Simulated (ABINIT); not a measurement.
Crystal: SnAu (Yuanjiangite).

```
Au Sn
1.0
     4.31400    0.00000    0.00000
    -2.15700    3.73603    0.00000
     0.00000    0.00000    5.51200
Au Sn
2 2
Direct
  0.00000 0.00000 0.50000
  0.00000 0.00000 0.00000
  0.66667 0.33333 0.75000
  0.33333 0.66667 0.25000
```

Base run:

```yaml
Program: ABINIT 10.8.3 (patched build)
Functional: LDA
Potentials_or_basis: JTH PAW LDA v2.0
Cutoff: 680 eV
k_mesh: 6 × 6 × 4
Occupations: fermi-dirac, width 0.05 eV
Spin: no spin polarisation
```

Its results: band gap on the k mesh none (metal or under the smearing width); pressure -1.3 GPa.

Question: The run is repeated on the same cell with these changes: k mesh from 6 × 6 × 4 to 3 × 3 × 2. What comes out?

Answer: Band gap on the k mesh none (metal or under the smearing width); pressure -0.7 GPa.

Caveats: some runs use coarse meshes.

Cost: of two timed runs behind this (LDA single point; inputs of 4 atoms), the shorter took 64 s of wall time and the longer 4 min, on one thread of Arm Neoverse V1. Launch command: `abinit run.abi > log 2>&1`. The hosts were shared with other jobs, which can slow a run.
